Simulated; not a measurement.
**Size effect of resistivity from band structure**

Plane-wave DFT, PBEsol, scalar-relativistic PAW potentials, cutoff 420 eV, no spin-orbit coupling; no spin polarisation. Relaxed crystals; Boltzmann transport at 300 K with one relaxation time τ for all states, on bands interpolated from the mesh shown (Fermi–Dirac smearing 0.15 eV in the self-consistent run).

```csv
metal,k mesh,"σ/τ xx, yy, zz (10²⁰ Ω⁻¹ m⁻¹ s⁻¹)","N(E_F) (states eV⁻¹ nm⁻³, both spins)"
Ta₂C (P-3m1),18×18×8,"2.45, 2.45, 2.93",15.7
Au (Fm-3m),20×20×20,"16.27, 16.27, 16.27",16.7
TaSi₂ (P6_422),12×12×6,"2.12, 2.12, 3.42",24.5
TaRu (P4/mmm),14×14×12,"9.74, 9.74, 10.86",62.1
```

Get the Fermi velocity and ρλ of each, along its best-conducting axis, without knowing τ.

The trace of σ/τ is e²N(E_F)⟨v²⟩, which gives the root mean square velocity. With ρ = 1/((σ/τ)τ) and λ = vτ the time drops out: ρλ = v/(σ/τ).
```csv
metal,v (10⁵ m/s),ρλ (10⁻¹⁶ Ω m²)
TaRu (P4/mmm),5.52,5.1
Au (Fm-3m),13.51,8.3
TaSi₂ (P6_422),4.41,12.9
Ta₂C (P-3m1),5.58,19.0
```

ρλ measures the inverse of the Fermi surface's area in k space (1/(ρλ) = e²S_F/(12π³ħ) for an isotropic metal), not the velocity: slow d electrons on a large surface can match fast s electrons. Copper's value in the literature is about 6.7×10⁻¹⁶ Ω m².

How much resistivity do surfaces and grain boundaries add in a square wire 10 nm wide, with diffuse surfaces, grains as wide as the wire and a reflection coefficient of 0.3?

In the common approximations to Fuchs–Sondheimer and Mayadas–Shatzkes, Δρ = ρλ [3(1 − p)/(4d) + 3R/(2D(1 − R))], with specularity p = 0, R = 0.3, and width d and grain size D both 10 nm, so Δρ = ρλ × 1.39×10⁸ m⁻¹: TaRu (P4/mmm) 7.1 μΩ cm, Au (Fm-3m) 11.6 μΩ cm, TaSi₂ (P6_422) 17.9 μΩ cm, Ta₂C (P-3m1) 26.5 μΩ cm. The rise is smallest in TaRu (P4/mmm). The wire's resistivity is this plus the bulk value, which needs phonon and disorder scattering and wasn't computed, so a small ρλ is needed but not enough: a wire metal must also be stable, stay ordered and resist electromigration and oxidation. One τ for all states gives, as a rule, a lower ρλ than one λ would, by some tens of per cent where velocities vary over the Fermi surface, which flatters d metals against copper, and the values hang on the mesh; the best axis of an anisotropic metal needs oriented grains, and the mean velocity understates λ along it.

Spin-orbit coupling, left out, matters for the members with heavy elements.

Cost: about 47 core-minutes for the runs cited, on Intel Xeon Platinum 8488C (Sapphire Rapids), Intel Xeon 6975P-C (Granite Rapids), Intel Xeon Platinum 8259CL (Skylake/Cascade Lake) (shared hosts).